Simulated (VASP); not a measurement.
A run of VASP 6.6.1 is set up as follows.

Contents of INCAR:

```
PREC = Accurate ; ENCUT = 520
EDIFF = 1E-7 ; ISMEAR = 0
SIGMA = 0.1 ; LREAL = F
LASPH = T ; NELM = 60
ALGO = Normal ; ISIF = 2
LWAVE = F ; LCHARG = F
GGA = PS ; NBANDS = 18
```

Contents of KPOINTS:

```
Automatic mesh
0
Gamma
  6 6 6
```

The input POSCAR:

```
TiPd
1.0
    2.8147090400      0.0000000000      0.0000000000
    0.0000000000      2.8147090400      0.0000000000
    0.0000000000      0.0000000000      3.8657642400
Ti Pd
1 1
Direct
    0.0000000000      0.0000000000      0.0000000000
    0.5000000000      0.5000000000      0.5000000000
```

Potentials or basis: VASP PAW PBE potentials, release 64 (Ti_sv, Pd).

Command:

```sh
$ cat potpaw_PBE.64/Ti_sv/POTCAR potpaw_PBE.64/Pd/POTCAR > POTCAR
$ mpirun -np 1 vasp_std > vasp.out
```

Estimate the pressure.

-4.1 GPa.

Predict the band gap on the k mesh.

none (metal or under the smearing width).

Stress tensor (GPa, compression positive):
```
-4.36  0.00  0.00
 0.00 -4.36  0.00
 0.00  0.00 -3.67
```

Caveat: the k mesh is coarse (spacing up to 0.37 Å⁻¹), so the values aren't converged; the PAW data sets were made with another functional, which shifts forces and pressure a little.

The PBEsol single point behind this (2 atoms in its input) took 11 s of wall time on one MPI rank of Intel Xeon Platinum 8559C (Emerald Rapids). The host was shared with other jobs, which can slow a run.
